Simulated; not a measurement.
# KFe2Se2 (I4/mmm): reference runs, part 2 of 2

### 3 Single point, PBE, collinear spin, ferromagnetic start (atoms moved at random, drawn with an rms of 0.05 Å)

Contents of input.yaml:

```yaml
crystal:
  lattice:
    - [-1.891779, 1.891779, 7.453237]
    - [1.891779, -1.891779, 7.453237]
    - [1.891779, 1.891779, -7.453237]
  atoms:
    - { symbol: Se, position: [0.352502, 0.357125, -0.006215] }
    - { symbol: Se, position: [0.647475, 0.644471, 0.0074] }
    - { symbol: Fe, position: [0.252049, 0.752701, 0.504429], spin: 3.0 }
    - { symbol: Fe, position: [0.756135, 0.25135, 0.506041], spin: 3.0 }
    - { symbol: K, position: [-0.013078, 0.001071, -0.016701] }
hamiltonian:
  xc: pbe
  pseudopotentials: { kind: paw }
magnetization:
  spin_polarized: true
kpoints:
  mp_grid: { grid: [10, 10, 10] }
scf:
  occupations: { method: fermi_dirac, width: 0.05 }
output:
  forces: true
  stress: true
  eigenvalues: true
  write_density: true
  write_potential: true
  elf: true
  volumetric_format: npy
```

Potentials or basis: built-in PAW.

The run is started by

```bash
> dft run input.yaml --threads 2 --pin off --max-ram 5120MiB --backend cpu --events-out ev --progress --plain --runs-dir out
```

Output:

```text
Warning: RAYON_NUM_THREADS=2 ignored (pool sized by the plan → 2); use --threads N
basis.fft_grid_basis auto: the FFT boxes are laid along the combinations [[1, -1, 0], [0, 1, 0], [1, 0, 1]] of the cell's own vectors, 5.351, 7.919 and 3.784 Å long. The dense box has 36×54×27 points. Along the cell's own vectors, as sized, it would have 54×54×54, 3.00 times as many. basis.fft_grid_basis: typed keeps the cell's own vectors: state it where this run's energies or levels are differenced outside the engine with another run's, or held beside a run that keeps those vectors. Those combinations have planes normal to reciprocal vector 3, as the cell's own vectors have. Each planar average written beside output.write_density, output.write_potential has a row for each plane of the box: 27. The volumetric files lie along those combinations, not along the cell's own vectors: a cube or XSF file states them, and fields.json those of NumPy files.
Engine: dft, x86_64-unknown-linux-gnu
Pseudopotentials: kind: paw
Pseudopotential: Se, paw, valence charge 16, recommended cutoff 420 eV (normal), Se.paw
Pseudopotential: Fe, paw, valence charge 16, recommended cutoff 420 eV (normal), Fe.paw
Pseudopotential: K, paw, valence charge 9, recommended cutoff 420 eV (normal), K.paw
Functional definition: PBE
  parameter kappa = 0.804
  parameter beta = 0.06672455060314922
  exchange = pbe_x(kappa = kappa, mu = beta*pi^2/3)
  correlation = pbe_c(beta = beta)
Crystal: 5 atoms, lattice volume = 106.695 Å³
Basis set: ecut = 420 eV, 2061 PW (Γ), FFT grids on a1−a2, a2, a1+a3, exchange–correlation on 72×108×54 points (8 copies of the dense FFT grid, shifted against one another)
Bands: 48, of which v1, the nominal top of the filled ones, is band 37 counted from 1 (36 counted from 0)
Symmetry: 1 space group operations
Space group: P1 (ITA 1), of the structure as read, at distance tolerance 4.7e-5 Å
Magnetic group: BNS 1.1 (UNI 1), of the structure as read, at distance tolerance 4.7e-5 Å
k-points: 504 of 1000 (time reversal used)
Non-local potential: Se, projectors of the file, l = 0: 2, l = 1: 2, l = 2: 3, l = 3: 1
Non-local potential: Fe, projectors of the file, l = 0: 3, l = 1: 2, l = 2: 3, l = 3: 1
Non-local potential: K, projectors of the file, l = 0: 3, l = 1: 2, l = 2: 2
PAW form: soft (Blöchl's): semilocal exchange-correlation on the pseudo side does not see the compensation charge
PAW one-centre angular grid: Se, 590 points (default); XC on 64 Gauss nodes
PAW one-centre angular grid: Fe, 590 points (default); XC on 64 Gauss nodes
PAW one-centre angular grid: K, 110 points (default); XC on 64 Gauss nodes
Initial density: superposition of atomic densities (chi_scale 0.1, normalization cell, long waves kept (reshape's long-wave potential 0.11 eV rms))
Starting moments: Σ|m| = 6 μB on 2 of 5 sites
Initial wavefunctions: pseudopotential atomic-orbital guess
Functional: x = pbe(κ = 0.804, μ = 0.2195149727645171), c = pbe(β = 0.06672455060314922)
[... 12 lines left out ...]
SCF iter  10: F=—  HF=-21439.348316 eV  |F-HF|=—  |Δ(HF+E_count)|=   4.39e-5  Δρ=7.95e-5 (↑7.95e-5 ↓6.06e-5)  dr2=4.12e-5  dr2_m=2.77e-7  M=5.984 μB ∫|m|=6.159 μB  β_m=0.82  ethr=5.56e-7  ⟨swp⟩=2.0  Hψ=55241  notcnv=0  defer=3669
SCF iter  11: F=—  HF=-21439.348317 eV  |F-HF|=—  |Δ(HF+E_count)|=   1.56e-6  Δρ=3.25e-5 (↑2.68e-5 ↓3.25e-5)  dr2=7.06e-6  dr2_m=6.03e-8  M=5.983 μB ∫|m|=6.158 μB  β_m=0.79  ethr=5.65e-8  ⟨swp⟩=2.0  Hψ=62270  notcnv=0  defer=3669
SCF iter  12: F=—  HF=-21439.348317 eV  |F-HF|=—  |Δ(HF+E_count)|=   2.20e-7  Δρ=2.03e-5 (↑2.03e-5 ↓1.70e-5)  dr2=1.16e-6  dr2_m=1.68e-8  M=5.983 μB ∫|m|=6.157 μB  β_m=0.77  ethr=9.67e-9  ⟨swp⟩=2.0  Hψ=62108  notcnv=0  defer=3669
SCF iter  13: F=—  HF=-21439.348317 eV  |F-HF|=—  |Δ(HF+E_count)|=   8.54e-8  Δρ=1.28e-5 (↑4.94e-6 ↓1.28e-5)  dr2=5.30e-7  dr2_m=2.00e-8  M=5.983 μB ∫|m|=6.158 μB  β_m=0.72  ethr=1.58e-9  ⟨swp⟩=2.1  Hψ=77532  notcnv=0  defer=3669
SCF iter  14: F=—  HF=-21439.348317 eV  |F-HF|=—  |Δ(HF+E_count)|=   2.81e-8  Δρ=7.46e-6 (↑3.24e-6 ↓7.46e-6)  dr2=1.80e-7  dr2_m=5.60e-9  M=5.983 μB ∫|m|=6.158 μB  β_m=0.86  ethr=7.26e-10  ⟨swp⟩=1.6  Hψ=49840  notcnv=0  defer=3669
SCF iter  15: F=—  HF=-21439.348317 eV  |F-HF|=—  |Δ(HF+E_count)|=   1.03e-9  Δρ=1.21e-6 (↑8.17e-7 ↓1.21e-6)  dr2=8.24e-9  dr2_m=2.02e-10  M=5.983 μB ∫|m|=6.157 μB  β_m=0.83  ethr=2.46e-10  ⟨swp⟩=2.4  Hψ=65410  notcnv=0  defer=3669
SCF iter  16: F=-21439.348317 eV  HF=-21439.348317 eV  |F-HF|=8.28e-8  |Δ(HF+E_count)|=   4.12e-9  Δρ=7.27e-6 (↑1.55e-6 ↓7.27e-6)  dr2=9.03e-8  dr2_m=8.41e-9  M=5.983 μB ∫|m|=6.157 μB  ethr=1.13e-11  ⟨swp⟩=11.3  Hψ=300365  notcnv=0
SCF 1 converged in 16 iterations: F = -21439.348317 eV  dr2 = 9.03e-8
SCF converged after 16 iterations
Magnetization: 5.9826 μB (39.4913 up, 33.5087 down)
Absolute magnetization: 6.1517 μB (∫|ρ↑−ρ↓|, with the PAW one-centre terms)
Spin contamination: 0.1222 ħ² per cell (⟨S²⟩ above its minimum at these occupations)
Per-site moments (μB) at R_I (Å): [(0.05308099045765644, 1.0086402153468979), (0.060532151585352634, 1.0202961769911258), (2.799117121186919, 1.019824951475043), (2.7907103460522262, 1.0086402153468979), (0.02068293662462613, 1.3786069140533186)]
Free energy (F): -21439.348317 eV
Harris-Foulkes:  -21439.348317 eV  (|F-HF|=8.28e-8)
Internal energy: -21439.325568 eV  (E = F + TS)
E sigma→0 (E₀):  -21439.336942 eV
Entropy (-TS):   -0.022750 eV (-4.550 meV/atom)
Fermi energy:    9.704482 eV
--- Per-component energies (eV) ---
  E_band       = -1503.611925
  E_kinetic    = 1187.201420
  E_local      = -13930.869096  (includes V_loc(G=0)·N_el)
  E_nonlocal   = -728.197794
  E_hartree    = 6414.714935
  E_xc         = -576.889469
  E_vxc        = -661.632228  (∫ρ·V_xc dr)
  E_paw        = -7344.287541  (= ΣΔE_a)
  E_vpaw       = -199.542002  (= ΣTr[D̂ρ^β])
  E_aug_tail   = 0.000679  (compensation charges beyond the density's cutoff)
  E_ewald      = -6460.998701
  E_smearing   = -0.022750  (= −TS)
  E_closure    = -0.000000  (closes the sum)
  Σ components = -21439.348317   (vs F -21439.348317, Δ=0.00e0)
--- Forces (eV/Å), atoms counted from 1 ---
  atom   1  Se     0.04952974     0.15353708     0.19815098
  atom   2  Se    -0.03251434    -0.10747734    -0.09952013
  atom   3  Fe    -0.05531120     0.05723978     0.00265797
  atom   4  Fe     0.02921562    -0.17018555    -0.05995867
  atom   5  K      0.00907905     0.06689783    -0.04134096
  max |Σ_I F_I| component: 1.18e-5 eV/Å
--- Stress (GPa, compression-positive) ---
       -0.353494      -0.000013       0.157931
       -0.000013      -0.247217       0.470852
        0.157931       0.470853       0.302543
  P = ⅓ Tr σ = -0.0994 GPa (-0.994 kbar)
--- Band table (eV; the first three rows and the last of 1008) ---
  k-point 0 ↑: bands = ["-78.7648", "-78.7418", "-44.8798", "-44.8784", "-44.8243", "-44.7999", "-44.7732", "-44.7722", "-38.2147", "-38.2090", "-38.2048", "-38.2039", "-38.1946", "-38.1940", "-38.1882", "-38.1860", "-38.1856", "-38.1764", "-21.2137", "-4.8986", "-4.6245", "-4.6229", "-4.4189", "-3.5541", "3.6551", "4.7404", "5.3676", "5.3754", "6.2061", "6.5907", "6.6110", "7.2196", "7.6390", "8.0744", "8.4367", "8.4542", "8.8120", "9.0522", "10.1380", "10.1454", "10.8835", "13.2133", "13.5421", "13.9210", "14.9775", "15.7051", "15.7233", "16.7475"]
  k-point 1 ↑: bands = ["-78.7637", "-78.7429", "-44.8805", "-44.8680", "-44.8233", "-44.8010", "-44.7837", "-44.7720", "-38.2146", "-38.2090", "-38.2048", "-38.2039", "-38.1946", "-38.1940", "-38.1882", "-38.1860", "-38.1856", "-38.1763", "-21.2094", "-4.8583", "-4.7220", "-4.6470", "-4.2558", "-3.5551", "3.8147", "4.8199", "5.1810", "5.4153", "6.2698", "6.3039", "6.5071", "7.2296", "7.6250", "7.9557", "7.9852", "8.2383", "9.0815", "9.1146", "9.6137", "9.7536", "11.7231", "13.7226", "14.0894", "14.1776", "15.1679", "15.6958", "15.7411", "16.4898"]
  k-point 2 ↑: bands = ["-78.7608", "-78.7457", "-44.8838", "-44.8395", "-44.8223", "-44.8114", "-44.8036", "-44.7695", "-38.2144", "-38.2091", "-38.2049", "-38.2040", "-38.1944", "-38.1937", "-38.1883", "-38.1861", "-38.1857", "-38.1762", "-21.1983", "-4.8254", "-4.7604", "-4.7099", "-3.9744", "-3.5421", "4.1815", "4.8361", "5.0458", "5.5096", "5.5610", "6.2758", "6.5280", "7.1861", "7.3227", "7.5530", "7.7735", "7.8623", "9.0542", "9.1729", "9.1940", "9.2643", "12.7294", "14.5804", "14.6268", "14.7080", "14.7554", "15.2232", "15.5652", "16.7531"]
  k-point 503 ↓: bands = ["-75.5487", "-75.5230", "-41.7292", "-41.7236", "-41.7210", "-41.6984", "-41.6013", "-41.5975", "-38.1997", "-38.1969", "-38.1921", "-38.1911", "-38.1839", "-38.1774", "-38.1746", "-38.1723", "-38.1716", "-38.1649", "-21.2017", "-4.9728", "-4.6092", "-4.6088", "-3.9345", "-3.7511", "4.4840", "5.2862", "6.5514", "6.5682", "7.1679", "7.1821", "8.1643", "9.0396", "9.5782", "9.9112", "10.9521", "10.9594", "11.3993", "11.6191", "11.7538", "11.7578", "12.4561", "13.1689", "13.7145", "14.5156", "15.4819", "16.2744", "16.2776", "16.9901"]
```

It took 5.9 min on 2 threads of INTEL XEON PLATINUM 8581C at 2.10GHz (Emerald Rapids), shared host; peak memory 3.1 GiB.

What came out:

* Free energy: -21439.3483 eV
* Pressure: -0.1 GPa
* Largest force: 0.256 eV/Å
* Band gap on the k mesh: none (metal or under the smearing width)
* Net moment: 5.98 μB per cell
* Absolute moment: 6.15 μB per cell
* Site moments: Se +0.05, +0.06; Fe +2.80, +2.79; K +0.02 μB

Forces in eV/Å, atoms in the order of the input:
```
Se   0.050  0.154  0.198
Se  -0.033 -0.107 -0.100
Fe  -0.055  0.057  0.003
Fe   0.029 -0.170 -0.060
K    0.009  0.067 -0.041
```

Caveat: only a ferromagnetic start was run, and an antiferromagnetic order may lie lower in energy.
